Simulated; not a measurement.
TlI:

```
CELL_PARAMETERS angstrom
4.19800 0.00000 0.00000
0.00000 4.19800 0.00000
0.00000 0.00000 4.19800
ATOMIC_POSITIONS crystal
Tl 0.00000 0.00000 0.00000
I 0.50000 0.50000 0.50000
```

Base run:

```yaml
Program: an electronic-structure code
Functional: HSE06
Potentials_or_basis: built-in PAW
Cutoff: 420 eV
Density_cutoff: 1680 eV
k_mesh: 4 × 4 × 4
Occupations: fermi-dirac, width 0.05 eV
Spin: no spin polarisation
```

Its results: band gap on the k mesh 2.25 eV, indirect (least direct gap 2.59 eV).

Q: The run is repeated on the same cell with these changes: functional from HSE06 to LDA; k mesh from 4 × 4 × 4 to 6 × 6 × 6. What comes out?

A: Band gap on the k mesh 1.47 eV, indirect (least direct gap 1.81 eV).

Several settings changed at once, so the effect can't be laid on one alone.

Caveats: spin-orbit coupling is left out, which as a rule narrows the gap of such compounds by several tenths of an eV.

Not every run made on this cell is shown here.

Timing: of two timed runs behind this (inputs of 2 atoms), the shorter took 6.5 s of wall time and the longer 20 s, on 1 to 2 threads of AMD EPYC 7R13 (Zen 3) or Intel Xeon at 2.3 GHz, plus one NVIDIA H100 GPU for one of the runs. The hosts were shared with other jobs. The program was a development build.
